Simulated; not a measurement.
# Si: gaps at several levels of theory

How do gap and band edges of Si move from rung to rung, and at what price?

Method: DFT PBEsol, scalar-relativistic, plane waves, PAW.

That is the level of the relaxation; later steps name their own.

1 further run of the same task is left out (set aside as unsound or not needed).

**Experimental background.**

Silicon, diamond-cubic phase (Si-I, Fd-3m): measured properties

Q: What are the lattice dimensions?
A: X-ray diffraction at room temperature on 99.999% pure silicon compressed in helium gives a zero-pressure volume of 20.021 ± 0.001 Å³ per atom from a Vinet fit [2]. A Birch–Murnaghan fit to the same data gives about 0.01 Å³ less [2], so the choice of equation outweighs the quoted error. EXAFS on a reference crystal gives a Si–Si distance of 2.355 ± 0.003 Å [8]. A static calculation omits zero-point expansion, which enlarges the volume by roughly 0.5%; thermal expansion up to room temperature adds much less.

Q: How stiff is the crystal?
A: Phonon imaging of an undoped [100] platelet at ambient conditions gives C₁₁ = 165.7, C₁₂ = 63.9 and C₄₄ = 79.5 GPa, from a fit that leaves out the undetected fast transverse mode [6]. At 7.75 GPa the constants are 196.9, 104 and 80 GPa [6]. The ambient set implies a bulk modulus near 98 GPa, the usual value. The Vinet fit gives 101.5 ± 0.3 GPa with a pressure derivative of 3.43 ± 0.05 [2]; this derivative is unusually low (about 4.2 is usual), and since the two parameters are correlated, they are best used together. For the third-order combination C₁₁₁ + 2C₁₁₂, phonon imaging gives −1860 GPa, beside −1854 and −1729 GPa quoted from earlier experiments [6].

Q: What is the band gap?
A: The indirect optical gap is 1.1230 ± 0.0023 eV at 293 K, measured by transmittance on a non-irradiated, high-resistivity phosphorus-doped crystal [1]. It is the intercept of a straight line fitted to the square root of the absorption coefficient between 1.2 and 1.3 eV [1], so it still contains phonon and exciton energies. Electron–phonon coupling places the gap below that of a static lattice: zero-point motion lowers it by roughly 0.06 eV, and warming to room temperature by roughly another 0.05 eV.

Q: What other spectroscopic values are there?
A: Second-derivative ellipsometry at room temperature places the E₁ and E₂ critical points at 3.4 and 4.3 eV; the silicon wafer lay under a suboxide layer, and the source assigns both features to the wafer [4]. The refractive index, derived from reflectance, is 3.476 ± 0.014 at 1543 nm and 3.441 ± 0.025 at 2140 nm [3]. At 2504 and 3011 nm it is 3.31 and 3.30, each ± 0.16 [3]; this apparent drop lies within the error and should not be read as dispersion. The Raman line of a silicon substrate beneath ReS₂ lies at 520.7 cm⁻¹ at room temperature [5]. In photoemission from clean p-type Si(100), the Si 2p level lies 98.90 ± 0.05 eV below the valence-band edge, which was found by linear extrapolation [7].

Q: Up to what pressure does this phase persist?
A: On compression in helium at room temperature, diffraction peaks of the β-tin and Imma phases appear at 13.1 GPa, alongside those of the diamond phase [2]. This is an onset on loading, and the equilibrium transition pressure may be lower.

Sources

[1] "Influence of radiation damage on the absorption of near-infrared light in silicon" (2019, arXiv:1905.03874)
[2] "Quasi-hydrostatic equation of state of silicon up to 1 megabar at ambient temperature" (2019, doi:10.1038/s41598-019-51931-1)
[3] "Tunable Optical Coherence Tomography in the Infrared Range Using Visible Photons" (2017, arXiv:1710.02343)
[4] "Investigation of physical and electrical properties of a suboxide layer at Si/Si-hexafluoride interface" (2024, doi:10.1038/s41598-024-63377-1)
[5] "Raman vibrational spectra of bulk to monolayer ReS2 with lower symmetry" (2015, arXiv:1502.02835)
[6] "Equation of State, Stability, Anisotropy and Nonlinear Elasticity of Diamond-Cubic (ZB) Silicon by Phonon Imaging at High Pressure" (2010, arXiv:1007.2730)
[7] "Effects of Annealing Ambient on the Characteristics of LaAlO3 Films Grown by Atomic Layer Deposition" (2017, doi:10.1186/s11671-017-1889-z)
[8] "High resolution scanning tunnelling microscopy and extended x-ray-absorption fine structure study of the (533) silicide structure on Cu(001)" (2013, arXiv:1308.2076)

Compared below:

From “Enhanced near-infrared absorber: two-step fabricated structured black silicon and its device application”, 2018, pmc:6179974, for a bulk crystal of Si at 300 K: band gap 1.12 eV (indirect).

The runs below are set against these values where they give the same quantity.

**1. Starting point**

Symmetry: Fd-3m, No. 227, cubic system. Conventional cell: a = 5.434 Å, b = 5.434 Å, c = 5.434 Å, α = 90.00°, β = 90.00°, γ = 90.00°. Si (site symmetry -43m) has 4 Si at 2.35 Å as nearest neighbours.

As a file:

```
CELL_PARAMETERS angstrom
0.00000 2.71681 2.71681
2.71681 0.00000 2.71681
2.71681 2.71681 0.00000
ATOMIC_POSITIONS crystal
Si 0.00000 0.00000 0.00000
Si 0.25000 0.25000 0.25000
```

It is the result of an earlier relaxation at this level (volume 20.05 Å³/atom; gap on the mesh: 0.46 eV).

**2. Band edges over the whole zone**

The input, input.yaml:

```yaml
crystal:
  lattice:
    - [0.0, 2.7168139165, 2.7168139165]
    - [2.7168139165, 0.0, 2.7168139165]
    - [2.7168139165, 2.7168139165, 0.0]
  atoms:
    - { symbol: Si, position: [0.0, 0.0, 0.0] }
    - { symbol: Si, position: [0.25, 0.25, 0.25] }
basis:
  ecutwfc: 420
kpoints:
  mp_grid: { grid: [12, 12, 12] }
  band_path: { path: [VBM, CBM], npoints: 2 }
hamiltonian:
  xc: pbesol
scf:
  occupations: { method: gaussian, width: 0.02 }
output:
  forces: true
  stress: true
  eigenvalues: true
```

Run with:

```
dft run input.yaml --threads 1 --pin off --max-ram 2560MiB --backend cpu --events-out ev --progress --plain --runs-dir out
```

What it wrote, shortened:

```text
Warning: RAYON_NUM_THREADS=1 ignored (pool sized by the plan → 1); use --threads N
[...]
Pseudopotentials: kind: paw
Pseudopotential: Si, paw, valence charge 4, recommended cutoff 420 eV (normal), Si.paw
Functional definition: PBEsol
[...]
Crystal: 2 atoms, lattice volume = 40.106 Å³
Basis set: ecut = 420 eV, 749 PW (Γ), exchange–correlation on 54×54×54 points (8 copies of the dense FFT grid, shifted against one another)
Bands: 8, of which v1, the nominal top of the filled ones, is band 4 counted from 1 (3 counted from 0)
Symmetry: 48 space group operations
Space group: Fd-3m (ITA 227), of the structure as read, at distance tolerance 3.4e-5 Å
k-points: 72 of 1728
[...]
SCF iter   1: F=—  HF=-1242.985437 eV  |F-HF|=—  |Δ(HF+E_count)|=         —  Δρ=2.92e-3  dr2=3.84e-3  ethr=1.77e-3  ⟨swp⟩=6.2  Hψ=5224  notcnv=0
[...]
SCF iter   6: F=-1242.984967 eV  HF=-1242.984967 eV  |F-HF|=1.91e-11  |Δ(HF+E_count)|=   1.13e-9  Δρ=4.58e-7  dr2=5.69e-11  ethr=5.43e-11  ⟨swp⟩=1.5  Hψ=1767  notcnv=0
[...]
NSCF: frozen V_eff on 16 k-points
NSCF: frozen V_eff on 16 k-points
NSCF: frozen V_eff on 16 k-points
NSCF: frozen V_eff on 13 k-points
NSCF: frozen V_eff on 3 k-points
NSCF: frozen V_eff on 13 k-points
NSCF: frozen V_eff on 11 k-points
NSCF: frozen V_eff on 7 k-points
NSCF: frozen V_eff on 10 k-points
NSCF: frozen V_eff on 9 k-points
NSCF: frozen V_eff on 2 k-points
NSCF: frozen V_eff on 11 k-points
NSCF: frozen V_eff on 4 k-points
NSCF: frozen V_eff on 6 k-points
NSCF: frozen V_eff on 4 k-points
NSCF: frozen V_eff on 6 k-points
NSCF: frozen V_eff on 4 k-points
NSCF: frozen V_eff on 4 k-points
NSCF: frozen V_eff on 2 k-points
NSCF: frozen V_eff on 3 k-points
SCF converged after 6 iterations
Free energy (F): -1242.984967 eV
[...]
E sigma→0 (E₀):  -1242.984967 eV
Fermi energy:    6.396484 eV
[...]
--- Forces (eV/Å), atoms counted from 1 ---
  atom   1  Si     0.00000000    -0.00000000    -0.00000000
  atom   2  Si     0.00000000    -0.00000000     0.00000000
[...]
--- Stress (GPa, compression-positive) ---
        0.001751       0.000000      -0.000000
        0.000000       0.001751      -0.000000
       -0.000000      -0.000000       0.001751
  P = ⅓ Tr σ = 0.0018 GPa (0.018 kbar)
--- Band table (eV; the first three rows and the last of 72) ---
  k-point 0: bands = ["-5.8122", "6.1646", "6.1646", "6.1646", "8.6840", "8.6840", "8.6840", "9.4568"]
[...]
```

Wall time 9.6 s (1 thread of Intel Xeon at 2.50GHz (Skylake/Cascade Lake), shared host); peak memory 0.32 GiB.

**3. The run at PBEsol**

Edit input.yaml of step 2 so:

```diff
@@ -12,3 +12,12 @@
   mp_grid: { grid: [12, 12, 12] }
-  band_path: { path: [VBM, CBM], npoints: 2 }
+  band_path:
+    path:
+      - [0.0, 0.0, 0.0]
+      - [0.5, 0.0, 0.5]
+      - [0.625, 0.25, 0.625]
+      - [0.375, 0.375, 0.75]
+      - [0.5, 0.5, 0.5]
+      - [0.5, 0.25, 0.75]
+      - [0.0, 0.421875, 0.421875]
+    npoints: 1
 hamiltonian:
@@ -17,2 +26,3 @@
   occupations: { method: gaussian, width: 0.02 }
+  n_extra_bands: 4
 output:
@@ -21 +31,5 @@
   eigenvalues: true
+  write_density: true
+  write_potential: true
+  elf: true
+  volumetric_format: npy
```

Run with:

```
dft run input.yaml --threads 1 --pin off --max-ram 2560MiB --backend cpu --events-out ev --progress --plain --runs-dir out
```

What it wrote, shortened:

```text
Warning: RAYON_NUM_THREADS=1 ignored (pool sized by the plan → 1); use --threads N
scf.n_extra_bands = 4 over 4 filled bands (N_el = 8.0): the run solves 8 bands
[...]
[... 3 set-up lines as earlier in the session ...]
[...]
Crystal: 2 atoms, lattice volume = 40.106 Å³
Basis set: ecut = 420 eV, 749 PW (Γ), exchange–correlation on 54×54×54 points (8 copies of the dense FFT grid, shifted against one another)
Bands: 8, of which v1, the nominal top of the filled ones, is band 4 counted from 1 (3 counted from 0)
[... 2 set-up lines as earlier in the session ...]
k-points: 72 of 1728
[...]
SCF iter   1: F=—  HF=-1242.985437 eV  |F-HF|=—  |Δ(HF+E_count)|=         —  Δρ=2.92e-3  dr2=3.84e-3  ethr=1.77e-3  ⟨swp⟩=6.2  Hψ=5224  notcnv=0
[...]
SCF iter   6: F=-1242.984967 eV  HF=-1242.984967 eV  |F-HF|=2.02e-11  |Δ(HF+E_count)|=   1.13e-9  Δρ=4.64e-7  dr2=5.82e-11  ethr=5.43e-11  ⟨swp⟩=4.9  Hψ=2693  notcnv=0
[...]
NSCF: frozen V_eff on 7 k-points
SCF converged after 6 iterations
Free energy (F): -1242.984967 eV
[...]
E sigma→0 (E₀):  -1242.984967 eV
Fermi energy:    6.396484 eV
[...]
--- Forces (eV/Å), atoms counted from 1 ---
  atom   1  Si     0.00000000     0.00000000     0.00000000
  atom   2  Si     0.00000000     0.00000000    -0.00000000
[...]
--- Stress (GPa, compression-positive) ---
        0.001751      -0.000000       0.000000
       -0.000000       0.001751      -0.000000
       -0.000000      -0.000000       0.001751
  P = ⅓ Tr σ = 0.0018 GPa (0.018 kbar)
--- Band table (eV; the first three rows and the last of 72) ---
  k-point 0: bands = ["-5.8122", "6.1646", "6.1646", "6.1646", "8.6840", "8.6840", "8.6840", "9.4568"]
[...]
```

Run time: 5 s. Hardware: 1 thread of Intel Xeon at 2.50GHz (Skylake/Cascade Lake), shared host; peak memory 0.33 GiB.

Levels at named points, in eV from the top of the last band filled by count:

| point | band 2 | band 3 | band 4 | band 5 | band 6 | band 7 |
| --- | --- | --- | --- | --- | --- | --- |
| Γ | 0.00 | 0.00 | 0.00 | 2.52 | 2.52 | 2.52 |
| X | -7.82 | -2.87 | -2.87 | 0.60 | 0.60 | 10.04 |
| U | -7.23 | -4.35 | -2.44 | 1.10 | 4.04 | 7.42 |
| K | -7.23 | -4.35 | -2.44 | 1.10 | 4.04 | 7.42 |
| L | -7.00 | -1.20 | -1.20 | 1.46 | 3.28 | 3.28 |
| W | -7.65 | -3.90 | -3.90 | 4.18 | 4.18 | 4.94 |
| bottom* | -6.55 | -2.77 | -2.77 | 0.46 | 1.02 | 8.87 |

* Points where the relaxation's level has its edges, typed into the path; another level's edges can lie beside them.

**4. Levels with r2SCAN**

Edit input.yaml of step 3 so:

```diff
@@ -9,3 +9,3 @@
 basis:
-  ecutwfc: 420
+  ecutwfc: 500
 kpoints:
@@ -23,3 +23,3 @@
 hamiltonian:
-  xc: pbesol
+  xc: r2scan
 scf:
```

Run with:

```
dft run input.yaml --threads 1 --pin off --max-ram 2560MiB --backend cpu --events-out ev --progress --plain --runs-dir out
```

What it wrote:

```text
Warning: RAYON_NUM_THREADS=1 ignored (pool sized by the plan → 1); use --threads N
scf.n_extra_bands = 4 over 4 filled bands (N_el = 8.0): the run solves 8 bands
Engine: dft, x86_64-unknown-linux-gnu
[... 1 set-up line as earlier in the session ...]
Pseudopotential: Si, paw, valence charge 4, recommended cutoff 500 eV (meta_gga), Si.paw
Functional definition: r2SCAN
  parameter k0 = 0.174
  parameter k1 = 0.065
  parameter a1 = 4.9479
  exchange = r2scan_x(k0 = k0, k1 = k1, a1 = a1)
  correlation = r2scan_c
Crystal: 2 atoms, lattice volume = 40.106 Å³
Basis set: ecut = 500 eV, 965 PW (Γ), exchange–correlation on 120×120×120 points (64 copies of the dense FFT grid, shifted against one another)
Bands: 8, of which v1, the nominal top of the filled ones, is band 4 counted from 1 (3 counted from 0)
[... 2 set-up lines as earlier in the session ...]
k-points: 72 of 1728
Non-local potential: Si, projectors of the file, l = 0: 2, l = 1: 2, l = 2: 2
PAW form: soft (Blöchl's): semilocal exchange-correlation on the pseudo side does not see the compensation charge
PAW frozen core: Si, regenerated for the run's functional (the file was generated under x = pbe(κ = 0.804, μ = 0.2195149727645171), c = pbe(β = 0.06672455060314922))
PAW one-centre angular grid: Si, 302 points (default); XC on 160 Gauss nodes
Initial density: superposition of atomic densities (neutral atoms: chi_scale 0, normalization atom), corrected by the library's trained network
Initial wavefunctions: pseudopotential atomic-orbital guess
Functional: x = r2scan, c = r2scan; τ floored in thin density (d = 2e-4 eV/Å³)
SCF iter   1: F=—  HF=-1278.117497 eV  |F-HF|=—  |Δ(HF+E_count)|=         —  Δρ=3.13e-3  dr2=2.98e-3  dr2_τ=1.24e-2  ethr=1.77e-3  ⟨swp⟩=6.2  Hψ=5347  notcnv=0
preconditioner: auto → none  [insulator: Δε(μ)=0.728 eV  Ē_g=10.072 eV  σ=0.020 eV  W_gap=1.00  n_scr=8 (ndim 8)  ℏωp=16.6 eV  f_vac=0.000  D(μ)=0.00/eV (n_scr^D=0)  ε∞_Penn≈3.7]
SCF iter   2: F=—  HF=-1278.132896 eV  |F-HF|=—  |Δ(HF+E_count)|=   1.54e-2  Δρ=1.84e-3  dr2=9.10e-4  dr2_τ=4.77e-6  ethr=3.73e-5  ⟨swp⟩=2.1  Hψ=1734  notcnv=0
SCF iter   3: F=—  HF=-1278.132856 eV  |F-HF|=—  |Δ(HF+E_count)|=   4.07e-5  Δρ=2.33e-4  dr2=1.35e-5  dr2_τ=5.83e-7  ethr=1.14e-5  ⟨swp⟩=2.2  Hψ=771  notcnv=0
SCF iter   4: F=—  HF=-1278.132866 eV  |F-HF|=—  |Δ(HF+E_count)|=   9.90e-6  Δρ=4.60e-5  dr2=3.07e-7  dr2_τ=4.93e-9  ethr=1.69e-7  ⟨swp⟩=2.2  Hψ=865  notcnv=0
iter 5 did not close the SCF: its close was put off for the readings that it lacked (scf_convergence_deferred on its scf_iter line)
SCF iter   5: F=-1278.132866 eV  HF=-1278.132866 eV  |F-HF|=1.64e-8  |Δ(HF+E_count)|=   6.68e-7  Δρ=1.04e-5  dr2=2.27e-8  dr2_τ=2.11e-10  ethr=3.83e-9  ⟨swp⟩=2.0  Hψ=864  notcnv=0
SCF iter   6: F=-1278.132866 eV  HF=-1278.132866 eV  |F-HF|=1.31e-10  |Δ(HF+E_count)|=   1.87e-8  Δρ=1.02e-6  dr2=2.13e-10  dr2_τ=1.12e-12  ethr=2.83e-10  ⟨swp⟩=5.4  Hψ=2960  notcnv=0
SCF 1 converged in 6 iterations: F = -1278.132866 eV  dr2 = 2.13e-10
NSCF: frozen V_eff on 7 k-points
SCF converged after 6 iterations
Free energy (F): -1278.132866 eV
Harris-Foulkes:  -1278.132866 eV  (|F-HF|=1.31e-10)
Internal energy: -1278.132866 eV  (E = F + TS)
E sigma→0 (E₀):  -1278.132866 eV
Fermi energy:    6.517753 eV
--- Per-component energies (eV) ---
  E_band       = 6.767201
  E_kinetic    = 81.000886
  E_local      = -53.436065  (includes V_loc(G=0)·N_el)
  E_nonlocal   = 50.079691
  E_hartree    = 14.918892
  E_xc         = -103.100398
  E_vxc        = -99.607134  (∫ρ·V_xc dr)
  E_paw        = -1039.034344  (= ΣΔE_a)
  E_vpaw       = -5.004082  (= ΣTr[D̂ρ^β])
  E_aug_tail   = 0.000008  (compensation charges beyond the density's cutoff)
  E_vtau       = 3.896102  (kinetic-family band-sum trace: ∫τ·v_τ [+ j·A + Jᵃ·Aᵃ] dr)
  E_ewald      = -228.408671
  E_core_change = -0.152866  (= ΣΔE_core)
  E_smearing   = -0.000000  (= −TS)
  E_closure    = 0.000000  (closes the sum)
  Σ components = -1278.132866   (vs F -1278.132866, Δ=0.00e0)
--- Forces (eV/Å), atoms counted from 1 ---
  atom   1  Si    -0.00000000    -0.00000000     0.00000000
  atom   2  Si     0.00000000     0.00000000    -0.00000000
  max |Σ_I F_I| component: 1.39e-17 eV/Å
--- Stress (GPa, compression-positive) ---
        0.573811       0.000000       0.000000
        0.000000       0.573811      -0.000000
       -0.000000       0.000000       0.573811
  P = ⅓ Tr σ = 0.5738 GPa (5.738 kbar)
--- Band table (eV; the first three rows and the last of 72) ---
  k-point 0: bands = ["-6.3870", "6.1377", "6.1377", "6.1377", "8.8795", "8.8795", "8.8795", "10.0965"]
  k-point 1: bands = ["-6.2913", "5.2641", "5.9857", "5.9857", "8.9893", "9.1035", "9.1035", "10.7198"]
  k-point 2: bands = ["-6.0073", "3.6826", "5.6605", "5.6605", "8.7929", "9.5663", "9.5663", "12.1604"]
  k-point 71: bands = ["-1.8521", "-1.8521", "2.1123", "2.1123", "10.7261", "10.7261", "11.5462", "11.5462"]
```

Wall time 9.4 s (1 thread of Intel Xeon at 2.50GHz (Skylake/Cascade Lake), shared host); peak memory 0.45 GiB.

Levels at named points, in eV from the top of the last band filled by count:

| point | band 2 | band 3 | band 4 | band 5 | band 6 | band 7 |
| --- | --- | --- | --- | --- | --- | --- |
| Γ | 0.00 | 0.00 | 0.00 | 2.74 | 2.74 | 2.74 |
| X | -8.16 | -3.01 | -3.01 | 0.91 | 0.91 | 10.85 |
| U | -7.54 | -4.49 | -2.56 | 1.42 | 4.46 | 7.97 |
| K | -7.54 | -4.49 | -2.56 | 1.42 | 4.46 | 7.97 |
| L | -7.27 | -1.27 | -1.27 | 1.87 | 3.57 | 3.57 |
| W | -7.99 | -4.03 | -4.03 | 4.59 | 4.59 | 5.41 |
| bottom* | -6.82 | -2.91 | -2.91 | 0.76 | 1.35 | 9.53 |

* Points where the relaxation's level has its edges, typed into the path; another level's edges can lie beside them.

**5. The ladder**

| level | k mesh | gap (eV) | least direct gap (eV) | top at | bottom at | CPU time (s) |
| --- | --- | --- | --- | --- | --- | --- |
| PBEsol | 12×12×12 | 0.46 | 2.52 | Γ | (0.00, 0.42, 0.42) | 4.5 |
| r2SCAN | 12×12×12 | 0.76 | 2.74 | Γ | (0.00, 0.42, 0.42) | 8.7 |

Gaps are by band count over the mesh and the named points; a gap of 0 means that the bands overlap or touch.

**6. Summary of results**

| quantity | value |
| --- | --- |
| gap, PBEsol | 0.46 eV, indirect |
| gap, r2SCAN | 0.76 eV, indirect |

**Reading.** The gap runs from 0.46 eV (PBEsol) to 0.76 eV (r2SCAN). Measured gap of Si: 1.12 eV (indirect; 300 K; “Enhanced near-infrared absorber: two-step fabricated structured black silicon and its device application”, 2018, pmc:6179974). This calculation gives 0.76 eV (-0.36 eV). That is r2SCAN, the nearest rung, at the geometry relaxed with PBEsol, without temperature or excitons.

The gaps are Kohn-Sham values of a semilocal functional, not quasiparticle or optical gaps. Such gaps usually fall short of the measured ones.
